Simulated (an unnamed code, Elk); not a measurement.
## Core-level binding energy of S in ZrS

```xyz
2
Lattice="0.0000 2.6250 2.6250 2.6250 0.0000 2.6250 2.6250 2.6250 0.0000" Properties=species:S:1:pos:R:3 pbc="T T T"
Zr    0.0000    0.0000    0.0000
S     2.6250    2.6250    2.6250
```

The cell is entry 9008781 of the Crystallography Open Database, unrelaxed; the entry departs somewhat from later or room-temperature determinations.

Level of theory: DFT with LDA, scalar-relativistic, in Elk 11.2.3 (with local patches); a Γ-centred 7×7×7 k mesh, Fermi–Dirac smearing of 0.027 eV, R·Kmax = 7, lmax = 8, sphere radii Zr 2.55, S 2.15 bohr, no spin polarisation. all-electron APW+lo with Dirac cores.

Elk's basis wasn't converged run by run.

Part or all of an electron is taken from a core state of atom 2 (S) and put into the lowest empty bands, so the cell stays neutral. The hole repeats at 3.7 Å and is shared by both spins, which makes its energy higher than that of a spin-polarised hole, most of all for deep s shells.

PAW puts the pressure of this cell at -9.03 GPa.

| hole | ground-state level below the Fermi level (eV) | ΔE per electron (eV) | level below the new Fermi level (eV) | valence charge drawn into the sphere (e) |
| --- | --- | --- | --- | --- |
| 0.50 in 2s | 206.31 | 211.66 | 217.08 | 0.495 |
| 1.00 in 2s | 206.31 | 217.03 | 227.72 | ? |

(1) What belongs in the row "1.00 in 2s", column "valence charge drawn into the sphere (e)"?

(2) Which two entries should agree by Slater's transition-state argument, and do they?

(3) What does the unnamed code give on PAW files with a hole dataset, in the same cell and mesh (cutoff 420 eV, files made under PBE, valence with spin)?

(4) Replace the atom by Cl (the equivalent core). How alike is the screening?

## Answers

(1) 0.988.

(2) The level at half a hole and the energy of the whole hole: 217.08 against 217.03 eV, a difference of 0.04 eV. The whole hole costs 10.7 eV more than the depth of the ground-state level.

(3) 2s 216.03 eV. The two programs treat the hole's spin and the core's relativity in different ways, so their absolute values needn't agree.

(4) The sphere gains 1.120 e over the ground state, against 0.988 e of valence charge with the whole hole.

Wall time of the runs with 2 atoms in the input: unnamed code, 4.4 s. They ran on one thread of Intel Xeon Platinum 8375C (Ice Lake). The hosts were shared with other jobs. The unnamed code was a development build.
